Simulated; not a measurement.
Input and command of a calculation (plane waves; scalar-relativistic PAW potentials unless the input names others):

```yaml
crystal:
  lattice:
    - [0.0, 3.2440986785, 3.2440986785]
    - [3.2440986785, 0.0, 3.2440986785]
    - [3.2440986785, 3.2440986785, 0.0]
  atoms:
    - { symbol: Ta, position: [0.25, 0.25, 0.25], spin: 2.0 }
    - { symbol: Ta, position: [0.75, 0.75, 0.75] }
    - { symbol: Ta, position: [0.5, 0.5, 0.5] }
    - { symbol: Ge, position: [0.0, 0.0, 0.0] }
basis:
  ecutwfc: 500
kpoints:
  mp_grid: { grid: [12, 12, 12] }
hamiltonian:
  xc: r2scan
scf:
  occupations: { method: gaussian, width: 0.1 }
  max_iter: 50
output:
  forces: true
  eigenvalues: true
  stress: true
```

```bash
dft run input.yaml --threads 1 --pin off --max-ram 2560MiB --backend cpu --events-out ev --progress --plain --runs-dir out
```

Q: Will this input run?

A: The program refuses it, because of a moment without spin polarisation (crystal.atoms[0].spin: not typed → 2.0). Without that key it is accepted.

Abridged log:
```
Error: inconsistent input (magnetization.spin_polarized): false but per-atom `spin:`, `per_species`, `initial_magnetization`, `magnetic_field`, or `spin_locking` is set
```